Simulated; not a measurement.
What SnS must beat in the Sn–S system

All numbers below come from DFT PBE+D3(BJ), scalar-relativistic, plane waves, PAW. Settings: cutoff 420 eV, Γ-centred meshes spaced at most about 0.3 Å⁻¹ (2π included), Gaussian smearing. No spin polarisation.

The zero of energy is the elements' standard structures at the same level; no fitted shifts are applied. The references include grey tin.

All energies are static (0 K, no zero-point motion).

The table holds the lowest structure computed at each composition within 0.1 eV/atom of the hull, and the phase in question; other known phases may be missing.

```tsv
phase	form	source	x(S)	ΔE_f (eV/atom)
Sn	element	-	0.0000	-0.035
SnS	GeS type, Pnma	COD	0.5000	?
Sn2S3	Pnma	Materials Project, matches COD	0.6000	-0.498
SnS2	cadmium iodide type, P-3m1	COD	0.6667	-0.462
S	element	-	1.0000	0.000
```

The lowest database cell of Sn (-0.035) lies slightly below the reference, hence the non-zero entry.

Question: Below what formation energy would SnS be stable against the other rows?

Answer: The lowest mixture at x = 0.5000 joins Sn (x = 0.0000) and Sn2S3 (x = 0.6000). The lever rule gives a share t = (0.5000 − 0.0000)/(0.6000 − 0.0000) = 0.833 of the atoms in Sn2S3, so the tie line stands at -0.035 + 0.833 × (-0.498 − (-0.035)) = -0.421 eV/atom.

Question: Does it get there?

Answer: The cell (GeS type, Pnma; a = 11.153 Å, b = 3.998 Å, c = 4.260 Å) has -0.550 eV/atom, 129 meV/atom below the line. So it is stable against the phases computed.

SnS lies well below the tie line between tin and Sn2S3, so among the phases computed it doesn't decompose into this pair. The formation energy per atom weakens from SnS through Sn2S3 to SnS2, and the second sulfur per tin atom brings much less energy than the first. The probable reason is the tin 5s pair: Sn(II) keeps it, while Sn(IV) must give up these deep-lying electrons, a cost that the additional Sn–S bonds repay with only a modest gain left over. In SnS, mixing of Sn 5s and 5p states through S 3p makes the pair stereochemically active and favours the distorted, layered GeS type over regular rock salt.

Sn2S3 contains both oxidation states, and its energy is almost exactly that of the corresponding mixture of SnS and SnS2. This suggests that the two kinds of tin environment contribute nearly additively. The comparison therefore supports the stability of SnS far more firmly than that of Sn2S3, whose balance against separation into its two neighbours is too close to call.
